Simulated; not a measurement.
MgNi3C:

```
Ni Mg C
1.0
     3.80890    0.00000    0.00000
     0.00000    3.80890    0.00000
     0.00000    0.00000    3.80890
Ni Mg C
3 1 1
Direct
  0.50000 0.50000 0.00000
  0.50000 0.00000 0.50000
  0.00000 0.50000 0.50000
  0.00000 0.00000 0.00000
  0.50000 0.50000 0.50000
```

Base run:

* Program: an electronic-structure code
* Functional: PBE
* Potentials or basis: built-in PAW
* Cutoff: 420 eV (not typed: the program's choice for these potentials)
* k mesh: 7 × 7 × 7
* Occupations: gaussian, width 0.013 eV
* Spin: collinear spin, ferromagnetic start
* Starting moments: [1.0, 1.0, 1.0, 0.0, 0.0] μB

Its results: band gap on the k mesh none (metal or under the smearing width); pressure 1.3 GPa; net moment 0.00 μB per cell.

Task: The run is repeated on the same cell with these changes: functional from PBE to r2SCAN; cutoff from 420 eV (not typed: the program's choice for these potentials) to 500 eV (not typed: the program's choice for these potentials); occupations from gaussian, width 0.013 eV to fermi-dirac, width 0.05 eV. What comes out?

Result: Band gap on the k mesh none (metal or under the smearing width); pressure -3.7 GPa; net moment 0.32 μB per cell; site moments Ni +0.10; Mg -0.00; C +0.03 μB.

Caveats: the starting moments weren't kept (some runs); the magnetic or orbital state may not be the lowest (some runs); the PAW data sets come from PBE, with cores solved anew for the run's functional, which leaves a small shift of forces and pressure (some runs).

Wall time of the runs with 5 atoms in the input: PBE single point, 2.7 s; r2SCAN band structure, 16 s. They ran on 2 threads of Intel Xeon 6975P-C (Granite Rapids). Launch command: `dft run input.yaml --threads 2 --pin off --max-ram 5632MiB --backend cpu --events-out ev --progress --plain --runs-dir out`. This isn't a like-for-like benchmark. The hosts were shared, and the program was a development build.
